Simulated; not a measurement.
# An elastic constant from a strain scan in Mo₂N

Theory: DFT r2SCAN, scalar-relativistic, plane waves, PAW. Cutoff 500 eV, Γ-centred 18×18×18 k-points, Gaussian smearing of 0.15 eV. No spin polarisation. Energies are free energies at this smearing, counted from the undisturbed cell; pressure is positive in compression.

The undisturbed cell (relaxed at this level; it needn't be the usual structure):

```xyz
3
Lattice="1.4403 0.8315 4.9908 -1.4403 0.8315 4.9908 0.0000 -1.6631 4.9908" Properties=species:S:1:pos:R:3 pbc="T T T"
Mo    0.0000    0.0000    3.6358
Mo    0.0000    0.0000   11.3367
N     0.0000    0.0000    0.0000
```

The cell is strained by ε times the Voigt pattern (1, 0, 0, 0, 0, 0) (xx, yy, zz, yz, xz, xy; engineering shear) with fractional coordinates fixed. The cell holds 3 atoms in V0 = 35.86 Å³. The stress column is τ = (1/V0) dE/dε, got from the stress tensor σ (compression positive) at each point as −det(1 + εP) σ : P(1 + εP)⁻¹, with P the pattern as a tensor.

```
      ε  ΔE (meV/atom)  τ (GPa)
-0.0600         77.635  -37.001
-0.0300         18.114  -16.772
 0.0000          0.000   -0.017
 0.0150          4.017    7.066
 0.0450         33.827   19.143
 0.0600              ?        ?
```

**Question.** Which combination of elastic constants does this scan measure, and how large is it?

**Answer.** For small ε, τ = τ0 + Kε with K = pᵀCp, which for this pattern is C11 in the Cartesian frame shown. The parabola through τ at ε = -0.0300, 0 and 0.0150 has slope K = 501 GPa at zero. The energies per cell, E = NΔE, of the same two points give K = 2[E(ε₊)/ε₊ − E(ε₋)/ε₋]/[(ε₊ − ε₋)V0] = 519 GPa, in agreement. These are clamped-ion values.

**Question.** Predict the withheld row at ε = 0.0600 from the harmonic law, and compare.

**Answer.** ΔE = V0(τ0 ε + Kε²/2)/N = 67.210 meV/atom and τ = 30.04 GPa. The calculation gives 58.188 meV/atom and 24.30 GPa: the energy lies 13 % below the harmonic value, as bonds soften when stretched.

Forces appear on the atoms along this scan, and letting them relax would lower the energy and soften the response. In a metal these slopes depend on the k mesh and the smearing.

Time and hardware: 6 of the runs behind this (r2SCAN single point; inputs of 3 atoms) took 49 s to 2 min of wall time each (median 94 s), on one thread of Intel Xeon Platinum 8488C (Sapphire Rapids). Launch command: `dft run input.yaml --threads 1 --pin off --max-ram 2560MiB --backend cpu --events-out ev --progress --plain --runs-dir out`. The hosts were shared, and the program was a development build.
